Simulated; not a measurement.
# How much do the gradients of CaWO₄ depend on the method?

Cell: a COD entry (listed for 3.1 GPa), its atoms then relaxed with PBE in this cell.

Space group I4_1/a:1 (No. 88); a = 5.1740, c = 11.1970 Å.

```csv
site,Wyckoff,site symmetry,x,y,z
Ca,4a,-4..,0.0000,0.5000,0.2500
W,4b,-4..,0.5000,0.0000,0.2500
O,16f,1,0.6598,0.7570,0.3375
```

One atom of each set is listed; the run and its k-mesh use a cell of 12 atoms with edges of 6.69, 6.69, 6.69 Å.

First run. Computed with an electronic-structure code: DFT, PBE, plane waves and PAW, scalar-relativistic, 420 eV cutoff, Γ-centred 6×6×6 k-points, Fermi–Dirac smearing 0.02 eV.

| site | V_zz (10²¹ V/m²) | η |
| --- | --- | --- |
| Ca | -1.20 | 0.00 |
| W | 14.90 | 0.00 |
| O | 2.26 | 0.46 |

Second run. The same atoms and settings, except that the functional is r2SCAN and the cutoff is 500 eV.

(1) Given the first result, estimate the second.

## Answers

(1) 

```csv
site,V_zz,η,change of V_zz
Ca,-1.23,0.00,-0.03
W,15.05,0.00,+0.15
O,2.54,0.43,+0.28
```

The largest change of V_zz is on O, from 2.26 to 2.54. In per cent, |V_zz| changes by +2 on Ca, +1 on W, +12 on O (all sites that start above 0.5).

Without spin–orbit coupling the gradients at and beside W can be off by some per cent, at some sites by more.
For the first run: At this cell the PBE pressure is 7 GPa, so with PBE the cell would grow if it were relaxed.
For the second run: The largest force is 0.5 eV/Å, so the atoms aren't at the calculated equilibrium and relaxing them would move these values.

Run times: of two timed runs behind this (inputs of 12 atoms), the shorter took 62 s of wall time and the longer 76 s, on one thread of Arm Neoverse V1. Launch command: `dft run input.yaml --threads 1 --pin off --max-ram 2560MiB --backend cpu --events-out ev --progress --plain --runs-dir out`. The hosts were shared with other jobs. The program was a development build.
